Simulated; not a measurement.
What does the program print for the nuclei with this input?

The cell is a Materials Project structure (computed, not necessarily an observed phase).

```yaml
crystal:
  lattice:
    - [4.8903512795, -1.89359311, 0.0]
    - [4.8903512795, 1.89359311, 0.0]
    - [-0.3247276727, 0.0, 9.9557803806]
  atoms:
    - { symbol: Ti, position: [0.19707178, 0.19707178, 0.75631116] }
    - { symbol: Ti, position: [0.87168275, 0.87168275, 0.9486743] }
    - { symbol: Ti, position: [0.80292822, 0.80292822, 0.24368884] }
    - { symbol: Ti, position: [0.12831725, 0.12831725, 0.0513257] }
    - { symbol: Ti, position: [0.13527331, 0.13527331, 0.43546525] }
    - { symbol: Ti, position: [0.86472669, 0.86472669, 0.56453475] }
    - { symbol: O, position: [0.94812472, 0.94812472, 0.3866948] }
    - { symbol: O, position: [0.67736902, 0.67736902, 0.06067561] }
    - { symbol: O, position: [0.04598421, 0.04598421, 0.86784489] }
    - { symbol: O, position: [0.95401579, 0.95401579, 0.13215511] }
    - { symbol: O, position: [0.32263098, 0.32263098, 0.93932439] }
    - { symbol: O, position: [0.76576414, 0.76576414, 0.74883953] }
    - { symbol: O, position: [0.31193474, 0.31193474, 0.573637] }
    - { symbol: O, position: [0.23423586, 0.23423586, 0.25116047] }
    - { symbol: O, position: [0.05187528, 0.05187528, 0.6133052] }
    - { symbol: O, position: [0.68806526, 0.68806526, 0.426363] }
kpoints:
  mp_grid: { grid: [9, 9, 3] }
scf:
  occupations: { method: fermi_dirac, width: 0.05 }
hamiltonian:
  xc: pbe
  pseudopotentials: { kind: paw, frozen_core: stored }
output:
  forces: true
  stress: true
  populations: true
  efg: { quadrupole_moments_barn: { Ti: 0.247, O: -0.02558 } }
```

```sh
dft run input.yaml --threads 1 --pin off --max-ram 3072MiB --backend cpu --events-out ev --progress --plain --runs-dir out
```

Of the output, the block on the nuclei alone is shown; the set-up, the SCF iterations, energies, forces and stress are cut. One atom of each set with nearly equal values is shown.

```
--- PAW observables at the nuclei: V_zz in 10²¹ V/m², potentials from the cell's mean, atoms counted from 1 ---
  atom   1  Ti V_zz =    -1.547434   η = 0.3004   by run symmetry: allowed   C_q = -9.2419 MHz
            electrostatic potential = -2527.358830 V   contact ρ = none
  atom   2  Ti V_zz =    +0.851101   η = 0.2917   by run symmetry: allowed   C_q = +5.0831 MHz
            electrostatic potential = -2527.808569 V   contact ρ = none
  atom   5  Ti V_zz =    -2.517850   η = 0.2908   by run symmetry: allowed   C_q = -15.0377 MHz
            electrostatic potential = -2527.166394 V   contact ρ = none
  atom   7  O  V_zz =    -1.422980   η = 0.8564   by run symmetry: allowed   C_q = +0.8801 MHz
            electrostatic potential = -624.078723 V   contact ρ = none
  atom   8  O  V_zz =    -0.773715   η = 0.1358   by run symmetry: allowed   C_q = +0.4786 MHz
            electrostatic potential = -624.043483 V   contact ρ = none
  atom   9  O  V_zz =    +0.751461   η = 0.8715   by run symmetry: allowed   C_q = -0.4648 MHz
            electrostatic potential = -623.976148 V   contact ρ = none
  atom  12  O  V_zz =    -2.228763   η = 0.2226   by run symmetry: allowed   C_q = +1.3785 MHz
            electrostatic potential = -623.827814 V   contact ρ = none
  atom  13  O  V_zz =    +0.944742   η = 0.7080   by run symmetry: allowed   C_q = -0.5843 MHz
            electrostatic potential = -623.877265 V   contact ρ = none
```

The run took 67 s of wall time (68 s of CPU time) and 0.97 GiB at its peak, on 1 thread of Intel Xeon Platinum 8488C (Sapphire Rapids) (x86_64; 16 cores open to the job, memory cap 3.0 GiB, no GPU), a shared host with a load of 0.5 a core.

The largest force is 0.3 eV/Å, so the atoms aren't at the calculated equilibrium and relaxing them would move these values. With no gap above 0.1 eV, as in a metal, the gradients converge slowly in k; expect changes of a tenth or more on a denser mesh. Semilocal functionals can leave a metal where correlation in the d or f shell opens a gap in the real compound, and that would change the values at and beside Ti.
